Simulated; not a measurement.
Sb2Au:

```
CELL_PARAMETERS angstrom
0.00000 3.32800 3.32800
3.32800 0.00000 3.32800
3.32800 3.32800 0.00000
ATOMIC_POSITIONS crystal
Au 0.00000 0.00000 0.00000
Sb 0.75000 0.75000 0.75000
Sb 0.25000 0.25000 0.25000
```

- Program: an electronic-structure code
- Task: relaxation of cell and atoms
- Functional: LDA
- Potentials or basis: built-in PAW
- Cutoff: 420 eV (not typed: the program's choice for these potentials)
- k mesh: 7 × 7 × 7
- Occupations: fermi-dirac, width 0.05 eV
- Spin: no spin polarisation

At the start: volume 24.57 Å³/atom.

Problem. How do energy, volume and symmetry change on relaxing?

Solution. It ends after 4 steps and the volume is 25.35 Å³/atom (+3.2 %); space group Fm-3m (No. 225, to 0.05 Å).

The path:
| step | energy change (eV) | largest force (eV/Å) | volume (Å³) |
| --- | --- | --- | --- |
| 1 | 0.0000 | 0.0000 | 73.72 |
| 2 | -0.0203 | 0.0000 | 76.25 |
| 3 | -0.0205 | 0.0000 | 76.06 |
| 4 | -0.0211 | 0.0000 | 76.06 |

Final structure:
```
Au Sb
1.0
     0.00000    3.36292    3.36292
     3.36292    0.00000    3.36292
     3.36292    3.36292    0.00000
Au Sb
1 2
Direct
  0.00000 0.00000 0.00000
  0.75000 0.75000 0.75000
  0.25000 0.25000 0.25000
```

Caveat: the plane-wave basis is chosen anew once the cell has moved, so the energies of steps on either side of that aren't comparable; the PAW data sets come from PBE, with cores solved anew for the run's functional, which leaves a small shift of forces and pressure.

Time and hardware: the LDA cell relaxation behind this (3 atoms in its input) took 6.2 s on 2 threads of Arm Neoverse V2, with a peak memory of 0.37 GiB. Launch command: `dft run input.yaml --threads 2 --pin off --max-ram 5632MiB --backend cpu --events-out ev --progress --plain --runs-dir out`. The host was shared, so the time is rough. The program was a development build.
